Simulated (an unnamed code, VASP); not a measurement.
One calculation of Ag2I, two programs

The input INCAR:

```
  PREC = Accurate
  ENCUT = 520
  EDIFF = 1E-7
  ISMEAR = 0
  SIGMA = 0.1
  LREAL = F
  LASPH = T
  NELM = 100
  ALGO = Fast
  ISIF = 2
  LWAVE = F
  LCHARG = T
  GGA = PE
  LELF = T
  LVHAR = T
  NBANDS = 22
```

File KPOINTS:

```
Automatic mesh
0
Gamma
  6 6 4
```

POSCAR

```
Ag2I
1.0
    3.3955903994      0.0000000000      0.0000000000
   -1.6977951997      2.9406675467      0.0000000000
    0.0000000000      0.0000000000      6.4870143417
Ag I
2 1
Direct
    0.6666666667      0.3333333333      0.3049000000
    0.3333333333      0.6666666667      0.6951000000
    0.0000000000      0.0000000000      0.0000000000
```

Input for the unnamed code:

```yaml
crystal:
  lattice:
    - [3.3955903994, 0.0, 0.0]
    - [-1.6977951997, 2.9406675467, 0.0]
    - [0.0, 0.0, 6.4870143417]
  atoms:
    - { symbol: Ag, position: [0.6666666667, 0.3333333333, 0.3049] }
    - { symbol: Ag, position: [0.3333333333, 0.6666666667, 0.6951] }
    - { symbol: I, position: [0.0, 0.0, 0.0] }
basis:
  ecutwfc: 420
kpoints:
  mp_grid: { grid: [6, 6, 4] }
hamiltonian:
  xc: pbe
scf:
  occupations: { method: gaussian, width: 0.1 }
output:
  forces: true
  stress: true
  eigenvalues: true
```

Alike in both runs: task single point; functional PBE; k mesh 6 × 6 × 4; occupations gaussian, width 0.1 eV; no spin polarisation.

```csv
,VASP,unnamed code
version,VASP 6.6.1,unnamed code
potentials or method,"VASP PAW PBE potentials, release 64 (Ag, I)","scalar-relativistic, plane waves, PAW"
plane-wave cutoff (eV),520,420
valence electrons in the cell,29,55
```

```csv
,VASP,unnamed code,unnamed code less VASP
gap on the k mesh at the Fermi level (eV),none,none,-
pressure (GPa),13.8,13.9,+0.07
largest component of the traceless stress (GPa),2.76,2.72,-0.045
rms of the force components (eV/Å),1.039,1.048,+0.0086
```

Atom by atom the forces differ by 0.009 eV/Å (rms over components). A gap of «none» marks a metal or a gap that the smearing closes. The two sets of potentials don't hold the same shells in valence.

Caveats: an odd number of electrons without spin polarisation forces a metal; a magnetic or distorted state may lie lower. Spin-orbit coupling is left out, which matters for the levels of I.
